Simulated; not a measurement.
## K₄ZnAs₂, a database entry at a rescaled volume

```
K Zn As
1.0
     5.80150    0.00000    0.00000
     2.90035    5.02494    0.00000
     2.90062    1.67498    9.03098
K Zn As
4 1 2
Direct
  0.79120 0.79120 0.62640
  0.20880 0.20880 0.37360
  0.61521 0.61521 0.15437
  0.38479 0.38479 0.84563
  0.00000 0.00000 0.00000
  0.91465 0.91465 0.25605
  0.08535 0.08535 0.74395
```

The numbers come from plane-wave PAW DFT: PBE, no spin polarisation, 420 eV, 5×5×5 Γ-centred k points, methfessel-paxton occupations (width 0.1718 eV). Nothing was relaxed.

**Stress.** The pressure is 0.0 GPa (compression positive), so with the atoms held at these fractions the cell is close to zero pressure.
**Electronic structure.** The gap is 0.71 eV, indirect (the least direct gap found is 0.77 eV).
**Formation energy.** -0.47 eV an atom against the elements' usual phases (free molecules for gases, crystals otherwise, with no correction for O₂ or N₂), so it is bound against them; other compounds may still compete. Relaxing would lower it.
**Band edges.** Within 0.7 eV of the edges, the states project mainly on As p (88 %) below the gap and on K s (59 %), As p (17 %) and As s (16 %) above it.

Origin: a database entry at a rescaled volume. Caveats: wide smearing.

Cost: the run behind this (7 atoms in its input) took 73 s of wall time on one thread (processor not recorded). The program was a development build.
